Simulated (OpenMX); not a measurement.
## KNbO3: equation of state with PBE

KNbO3:

```
CELL_PARAMETERS angstrom
4.02918 0.00000 0.00000
0.00000 4.02918 0.00000
0.00000 0.00000 4.02918
ATOMIC_POSITIONS crystal
Nb 0.50000 0.50000 0.50000
K 0.00000 0.00000 0.00000
O 0.50000 0.50000 0.00000
O 0.50000 0.00000 0.50000
O 0.00000 0.50000 0.50000
```

Measurements of this composition are mostly on another form, of space group No. 38.

| Quantity | Value |
| --- | --- |
| Program | OpenMX 3.8.5 |
| Task | equation of state |
| Functional | PBE |
| Potentials or basis | OpenMX 2013 PBE set, Nb7.0-s3p2d1, K10.0-s3p2, O6.0-s2p2, fixed grid of 48 × 48 × 48 points |
| k mesh | 7 × 7 × 7 |
| Occupations | fermi-dirac, width 0.05 eV |
| Spin | no spin polarisation |

* Equilibrium volume: 13.57 Å³/atom
* Bulk modulus: 169 GPa
* Pressure derivative of the bulk modulus: 4.3

Energy against volume, from the lowest point:
```
volume (Å³/atom)  energy (meV/atom)
          12.297              75.54
          12.559              46.01
          12.821              24.40
          13.082               9.99
          13.344               2.10
          13.605               0.00
          13.867               3.17
```

Caveat: volumes in these bases differ from converged ones by about 1 %, for some elements by several; the basis of atomic orbitals isn't converged, which shifts pressures, moduli and gaps.
